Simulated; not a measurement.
**GaFe₃: competing structures**

Computed with an electronic-structure code, DFT PBE, scalar-relativistic, plane waves, PAW. Settings: cutoff 420 eV, Γ-centred meshes spaced at most about 0.3 Å⁻¹, and about 0.25 Å⁻¹ or finer for metals (2π included), Gaussian smearing. Spin is collinear.

Formation energies are uncorrected and refer to the elements' standard structures at the same level.

These are static total energies at zero pressure. Only the structures computed here compete, so a lower one can exist. The magnetic state reached may not be the lowest.

Invented guesses and database cells were relaxed alike, and ends that match in structure, energy and magnetic state were merged. ΔE counts from the first row. Coordination counts all near atoms (those within 1.25 times the shortest distance at each site; a plus sign parts nearer from farther groups). The ends were matched against large subsets of the Crystallography Open Database and the Materials Project, so a missing match doesn't prove that a structure is unreported.

```tsv
#	reached from	type and space group	atoms	Å³/atom	coordination	ΔE (meV/atom)	gap on mesh (eV)	moments	in databases
1	a cell as deposited in COD	Cu3Au (L1_2), Pm-3m (No. 221)	4	12.2	Ga 12, Fe 12	0	0.00	parallel, 2.4 μB	COD
2	a Materials Project cell	Ni3Sn (D0_19), P6_3/mmc (No. 194)	8	12.1	Ga 12, Fe 12	14	0.00	parallel, 2.3 μB	Materials Project
3	a Materials Project cell	BiF3 (D0_3), Fm-3m (No. 225)	4	11.9	Ga 8+6, Fe 8+6	39	0.00	parallel, 2.1 μB	Materials Project
4	random cell	P6/mmm (No. 191)	4	12.8	Ga 2+12, Fe 6+4	266	0.00	parallel, 2.4 μB	no match
```

The lowest: Space group Pm-3m (No. 221), cubic, a = 3.656 Å. Around Ga lie 12 Fe at 2.58 Å; around Fe lie 4 Ga at 2.58 Å and 8 Fe at 2.58 Å. Its energy over the elements is −0.13 eV/atom. It is a structure that the Crystallography Open Database (COD) lists.

```
Ga Fe
1.0
     3.65556    0.00000    0.00000
     0.00000    3.65556    0.00000
     0.00000    0.00000    3.65556
Ga Fe
1 3
Cartesian
  0.0000 0.0000 0.0000
  0.0000 1.8278 1.8278
  1.8278 0.0000 1.8278
  1.8278 1.8278 0.0000
```

The second: Space group P6_3/mmc (No. 194), hexagonal, a = 5.176 Å, c = 4.188 Å. Around Ga lie 12 Fe at 2.59–2.61 Å; Fe is surrounded by 6 Fe at 2.48–2.54 Å, 4 Ga at 2.59–2.61 Å and 2 Fe at 2.70 Å. Counting all near atoms, the first and the second both have Ga 12, Fe 12. Cells relaxed within their symmetry can be saddle points.

```cif
data_structure
_symmetry_space_group_name_H-M 'P6_3/mmc'
_symmetry_Int_Tables_number 194
_cell_length_a 5.1763
_cell_length_b 5.1763
_cell_length_c 4.1881
_cell_angle_alpha 90.000
_cell_angle_beta 90.000
_cell_angle_gamma 120.000
_cell_volume 97.18
loop_
_atom_site_label
_atom_site_type_symbol
_atom_site_symmetry_multiplicity
_atom_site_Wyckoff_symbol
_atom_site_fract_x
_atom_site_fract_y
_atom_site_fract_z
_atom_site_occupancy
Ga1 Ga 2 d 0.33333 0.66667 0.75000 1
Fe1 Fe 6 h 0.84024 0.15976 0.75000 1
```

Some candidate types were left out of the draw beforehand, so a known form may be missing.
